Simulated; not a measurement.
A plane-wave DFT run (scalar-relativistic PAW potentials unless the input names others): input and command.

```yaml
crystal:
  lattice:
    - [0.0, 2.3885, 2.3885]
    - [2.3885, 0.0, 2.3885]
    - [2.3885, 2.3885, 0.0]
  atoms:
    - { symbol: B, position: [0.0366338706, -0.0366338706, 0.0366338706], spin: -2.0 }
    - { symbol: As, position: [0.7447143125, 0.7552856875, 0.7447143125], spin: 4.0 }
basis:
  ecutwfc: "800 eV"
kpoints:
  mp_grid: { grid: [10, 10, 10] }
hamiltonian:
  xc: pbe
scf:
  occupations: { method: gaussian, width: 0.05 }
output:
  forces: true
  eigenvalues: true
  stress: true
magnetization:
  spin_polarized: true
```

```bash
dft run input.yaml --threads 2 --pin off --max-ram 5120MiB --backend cpu --events-out ev --progress --plain --runs-dir out
```

Abridged log:
```
Pseudopotentials: kind: paw
Pseudopotential: B, paw, valence charge 3, recommended cutoff 420 eV (normal)
Pseudopotential: As, paw, valence charge 15, recommended cutoff 420 eV (normal)
Functional definition: PBE
Crystal: 2 atoms, lattice volume = 27.252 Å³
Basis set: ecut = 800 eV, 1411 PW (Γ), exchange–correlation on 64×64×64 points (8 copies of the dense FFT grid, shifted against one another)
Bands: 16, of which v1, the nominal top of the filled ones, is band 9 counted from 1 (8 counted from 0)
Symmetry: 4 space group operations
Space group: Imm2 (ITA 44), of the structure as read, at distance tolerance 3.0e-5 Å
Magnetic group: BNS 44.229 (UNI 327), of the structure as read, at distance tolerance 3.0e-5 Å
k-points: 171 of 1000 (time reversal used)
Initial density: superposition of atomic densities (chi_scale 0.1, normalization cell)
Starting moments: Σ|m| = 6 μB on 2 of 2 sites
Initial wavefunctions: pseudopotential atomic-orbital guess
Functional: x = pbe(κ = 0.804, μ = 0.21951497), c = pbe(β = 0.06672455)
SCF iter   1: F=—  HF=-5009.315143 eV  |F-HF|=—  |Δ(HF+E_count)|=         —  Δρ=2.87e-1 (↑2.87e-1 ↓2.78e-1) dr2=1.88e0  dr2_m=1.96e1  M=-0.011 μB ∫|m|=0.781 μB  β_m=0.30  ethr=3.10e-3  ⟨swp⟩=5.2  Hψ=29202  notcnv=0
SCF iter   2: F=—  HF=-5010.459823 eV  |F-HF|=—  |Δ(HF+E_count)|=    1.14e0  Δρ=2.02e-1 (↑2.02e-1 ↓1.96e-1) dr2=9.66e-1  dr2_m=9.72e0  M=-0.008 μB ∫|m|=0.622 μB  β_m=0.30  ethr=3.10e-3  ⟨swp⟩=2.0  Hψ=9784  notcnv=0  defer=786
SCF iter   3: F=—  HF=-5010.917033 eV  |F-HF|=—  |Δ(HF+E_count)|=   4.57e-1  Δρ=1.40e-1 (↑1.40e-1 ↓1.39e-1) dr2=4.02e-2  dr2_m=4.82e0  M=-0.009 μB ∫|m|=0.497 μB  β_m=0.30  ethr=3.10e-3  ⟨swp⟩=2.8  Hψ=7846  notcnv=0  defer=786
SCF iter   4: F=—  HF=-5011.307192 eV  |F-HF|=—  |Δ(HF+E_count)|=   3.90e-1  Δρ=9.89e-2 (↑9.89e-2 ↓9.71e-2) dr2=3.67e-3  dr2_m=2.40e0  M=-0.008 μB ∫|m|=0.402 μB  β_m=0.30  ethr=2.23e-4  ⟨swp⟩=2.7  Hψ=9281  notcnv=0  defer=815
SCF iter   5: F=—  HF=-5011.516448 eV  |F-HF|=—  |Δ(HF+E_count)|=   2.09e-1  Δρ=6.96e-2 (↑6.96e-2 ↓6.89e-2) dr2=7.59e-4  dr2_m=1.20e0  M=-0.007 μB ∫|m|=0.327 μB  β_m=0.30  ethr=2.04e-5  ⟨swp⟩=2.1  Hψ=8603  notcnv=0  defer=812
SCF iter   6: F=—  HF=-5011.630995 eV  |F-HF|=—  |Δ(HF+E_count)|=   1.15e-1  Δρ=4.91e-2 (↑4.89e-2 ↓4.91e-2) dr2=3.23e-5  dr2_m=6.00e-1  M=-0.006 μB ∫|m|=0.265 μB  β_m=0.30  ethr=4.22e-6  ⟨swp⟩=2.0  Hψ=8552  notcnv=0  defer=812
SCF iter   7: F=—  HF=-5011.693302 eV  |F-HF|=—  |Δ(HF+E_count)|=   6.23e-2  Δρ=3.48e-2 (↑3.48e-2 ↓3.47e-2) dr2=1.91e-5  dr2_m=3.02e-1  M=-0.005 μB ∫|m|=0.216 μB  β_m=0.30  ethr=1.79e-7  ⟨swp⟩=3.0  Hψ=11065  notcnv=0  defer=812
Mixer restart at iter 7: flushing history
spin-set hold released at iteration 7 (site moments contracting): the magnetisation degrees of freedom join the quasi-Newton model from the next iteration; the mixer history was flushed
SCF iter   8: F=—  HF=-5011.728301 eV  |F-HF|=—  |Δ(HF+E_count)|=   3.50e-2  Δρ=2.47e-2 (↑2.47e-2 ↓2.47e-2) dr2=7.03e-6  dr2_m=1.53e-1  M=-0.004 μB ∫|m|=0.176 μB  β_m=0.65  ethr=1.06e-7  ⟨swp⟩=3.0  Hψ=10641  notcnv=0  defer=812
SCF iter   9: F=—  HF=-5011.776613 eV  |F-HF|=—  |Δ(HF+E_count)|=   4.83e-2  Δρ=2.03e-3 (↑2.03e-3 ↓2.03e-3) dr2=7.17e-7  dr2_m=1.03e-3  M=-0.001 μB ∫|m|=0.047 μB  β_m=0.82  ethr=3.91e-8  ⟨swp⟩=5.0  Hψ=12936  notcnv=0  defer=812
SCF iter  10: F=—  HF=-5011.778394 eV  |F-HF|=—  |Δ(HF+E_count)|=   1.78e-3  Δρ=9.36e-4 (↑9.36e-4 ↓9.34e-4) dr2=6.14e-8  dr2_m=2.18e-4  M=-0.001 μB ∫|m|=0.023 μB  β_m=0.91  ethr=3.98e-9  ⟨swp⟩=3.5  Hψ=10091  notcnv=0  defer=810
SCF iter  11: F=—  HF=-5011.778911 eV  |F-HF|=—  |Δ(HF+E_count)|=   5.17e-4  Δρ=6.14e-5 (↑5.30e-5 ↓6.14e-5) dr2=1.77e-7  dr2_m=7.90e-7  M= 0.000 μB ∫|m|=0.001 μB  β_m=0.96  ethr=3.41e-10  ⟨swp⟩=4.8  Hψ=12972  notcnv=0  defer=810
SCF iter  12: F=—  HF=-5011.778914 eV  |F-HF|=—  |Δ(HF+E_count)|=   3.64e-6  Δρ=1.28e-5 (↑1.28e-5 ↓9.70e-6) dr2=1.53e-7  dr2_m=6.44e-9  M= 0.000 μB ∫|m|=0.000 μB  β_m=0.81  ethr=3.41e-10  ⟨swp⟩=3.0  Hψ=8765  notcnv=0  defer=810
SCF iter  13: F=—  HF=-5011.778914 eV  |F-HF|=—  |Δ(HF+E_count)|=   4.59e-8  Δρ=4.15e-6 (↑4.15e-6 ↓3.82e-6) dr2=1.01e-8  dr2_m=2.40e-9  M=0.000 μB ∫|m|=0.000 μB  β_m=0.74  ethr=3.41e-10  ⟨swp⟩=7.6  Hψ=29728  notcnv=0
SCF iter  14: F=—  HF=-5011.778914 eV  |F-HF|=—  |Δ(HF+E_count)|=   1.44e-9  Δρ=1.88e-6 (↑1.69e-6 ↓1.88e-6) dr2=5.98e-10  dr2_m=7.08e-10  M=0.000 μB ∫|m|=0.000 μB  β_m=0.77  ethr=5.60e-11  ⟨swp⟩=3.0  Hψ=11448  notcnv=0
SCF iter  15: F=—  HF=-5011.778914 eV  |F-HF|=—  |Δ(HF+E_count)|=   1.72e-9  Δρ=4.89e-7 (↑4.51e-7 ↓4.89e-7) dr2=2.98e-11  dr2_m=5.03e-11  M=0.000 μB ∫|m|=0.000 μB  β_m=0.79  ethr=3.32e-12  ⟨swp⟩=3.0  Hψ=11285  notcnv=0
SCF iter  16: F=-5011.778914 eV  HF=-5011.778914 eV  |F-HF|=9.09e-13  |Δ(HF+E_count)|=  1.41e-10  Δρ=7.68e-8 (↑7.68e-8 ↓6.85e-8) dr2=1.02e-12  dr2_m=1.12e-12  M=0.000 μB ∫|m|=0.000 μB  ethr=1.00e-12  ⟨swp⟩=2.0  Hψ=9950  notcnv=0
SCF 1 converged in 16 iterations: F = -5011.778914 eV  dr2 = 1.02e-12
WARN: the starting moments were not kept: the SCF closed with an absolute magnetisation of 9.5e-7 μB, where they sum to 6 μB in size (2 sites). That is at most 0.1 of that sum. Measured as dr2_m measures the in/out step, that magnetisation stands 1.8e-13 eV from none, at or under the dr2_threshold of 1.0e-7 eV: it is no larger than a step whose dr2_m would equal this threshold. The system may hold no moment; this SCF shows only that its start led to no more than that. To try another start: raise the starting moments (crystal.atoms[].spin, magnetization.per_species, magnetization.initial_magnet ...
SCF converged after 16 iterations
Magnetization: 0.0000 μB (9.0000 up, 9.0000 down)
Absolute magnetization: 0.0000 μB (∫|ρ↑−ρ↓|, with the PAW one-centre terms)
Spin contamination: 0.0000 ħ² per cell (⟨S²⟩ above its minimum at these occupations)
Per-site moments (μB) at R_I (Å): [(-2.47788421e-8, 0.80838451), (-1.01121462e-8, 0.80838451)]
Free energy (F): -5011.778914 eV
Harris-Foulkes:  -5011.778914 eV  (|F-HF|=9.09e-13)
Internal energy: -5011.778783 eV  (E = F + TS)
E sigma→0 (E₀):  -5011.778849 eV
Entropy (-TS):   -0.000132 eV (-0.066 meV/atom)
Fermi energy:    12.031872 eV
--- Forces (eV/Å), atoms counted from 1 ---
  atom   1  B      0.00000000    -3.12526935     0.00000000
  atom   2  As     0.00000000     3.12526882     0.00000000
--- Stress (GPa, compression-positive) ---
        6.495691       0.000000      -9.046378
        0.000000       2.878295       0.000000
       -9.046378       0.000000       6.495691
  P = ⅓ Tr σ = 5.2899 GPa (52.899 kbar)
```

Apart from outputs and empty bands, the input differs from a reference run on usual settings in basis.ecutwfc: 420 → "800 eV"; magnetization: not typed → {"spin_polarized": true} (random starting moments). The reference, at the same geometry (not necessarily relaxed), gave pressure 5.30 GPa, largest force 3.126 eV/Å, no gap on the mesh. This run converged in 16 SCF iterations (reference: 6) with an energy at zero smearing 1.22 meV/atom below the reference's, pressure 5.29 GPa, largest force 3.125 eV/Å, no gap on the mesh.

Time: 41 s on 2 threads of Arm Neoverse V1, on a shared host, peak memory 0.65 GiB.